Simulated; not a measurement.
Ba2HN, DFT, PBEsol, PAW with the program's default frozen-core files, scalar-relativistic, run on 1 thread of AMD EPYC 7R43 64-Core Processor (Zen 3) on a shared host.

The cell is a measured one (Crystallography Open Database entry 4030485); the temperature and pressure of the measurement aren't taken into account, and nothing was relaxed. The listed cell was then made from it by scaling, straining or moving an atom.

Command: `dft run input.yaml --threads 1 --pin off --max-ram 4096MiB --backend cpu --events-out ev --progress --plain --runs-dir out`

```yaml
crystal:
  lattice:
    - [1.9994898966, 1.15440603, 6.785152981]
    - [-1.9994898966, 1.15440603, 6.785152981]
    - [0.0, -2.3088120601, 6.785152981]
  atoms:
    - { symbol: Ba, position: [0.24004, 0.24004, 0.24004] }
    - { symbol: Ba, position: [0.75996, 0.75996, 0.75996] }
    - { symbol: H, position: [0.0, 0.0, 0.0] }
    - { symbol: "N", position: [0.5, 0.5, 0.5] }
kpoints:
  mp_grid: { grid: [9, 9, 9] }
scf:
  occupations: { method: fermi_dirac, width: 0.01 }
hamiltonian:
  xc: pbesol
  pseudopotentials: { kind: paw }
output:
  forces: true
  stress: true
  eigenvalues: true
  efg: { contact_densities: true }
  write_density: true
  write_potential: true
  elf: true
  volumetric_format: npy
```

Task: How large is the problem that the program sets up?

Result: 85 irreducible k-points, 1829 plane waves at Γ, 17 bands.

Task: Estimate the wall time and the peak memory.

Result: 15 s of wall time for 7 SCF iterations, with a peak of 0.53 GiB. Times on shared machines scatter by tens of per cent.

Task: And the same cell and mesh by all-electron PAW (datasets made for this crystal), asked for forces, stress, eigenvalues, efg, on the same hardware?

Result: 33 s, peak memory 0.9 GiB.
